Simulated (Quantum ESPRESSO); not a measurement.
**Te2Pd (Merenskyite) under changes of volume**

One of the cells (24.111 Å³/atom); the others are scaled copies at fixed shape and fractional positions:

```
Te Pd
1.0
     4.03650    0.00000    0.00000
    -2.01825    3.49571    0.00000
     0.00000    0.00000    5.12620
Te Pd
2 1
Direct
  0.66667 0.33333 0.75000
  0.33333 0.66667 0.25000
  0.00000 0.00000 0.00000
```

| Quantity | Value |
| --- | --- |
| Program | Quantum ESPRESSO 7.5 |
| Functional | PBEsol |
| Potentials or basis | GBRV 1.5 PBEsol |
| Cutoff | 612 eV |
| Density cutoff | 4898 eV |
| k mesh | 8 × 8 × 5 |
| Occupations | fermi-dirac, width 0.05 eV |
| Spin | no spin polarisation |

```tsv
volume (Å³/atom)	energy over the lowest point (meV/atom)	pressure (GPa)
22.664	75.60	11.4
23.147	45.51	8.5
23.629	23.76	5.9
24.111	9.46	3.5
24.593	?	?
25.075	0.00	-0.4
25.558	3.47	-2.0
```

What does the run at 24.593 Å³/atom give?

Energy over the lowest point 1.78 meV/atom; pressure 1.4 GPa.

Worked out: A Birch-Murnaghan fit of order 3 (a polynomial in V^(-2/3)) to the other rows has its minimum at 24.99 Å³/atom with B0 = V·E''(V) = 92 GPa and B' = 4.9 at fixed shape and positions, which overstates the stiffness. It gives 1.78 meV/atom at 24.593 Å³/atom, against the run's 1.78, and -dE/dV = 1.5 GPa, against 1.4.

Energies are extrapolated to zero smearing.

Time and hardware: 7 timed runs behind this (PBEsol single point; inputs of 3 atoms) took 13 to 16 s of wall time each (median 16 s), on 2 MPI ranks of Intel Xeon 6975P-C (Granite Rapids). Launch command: `OMP_NUM_THREADS=1 mpirun -n 2 pw.x -nk 2 -in pw.in > pw.out`. The hosts were shared with other jobs.
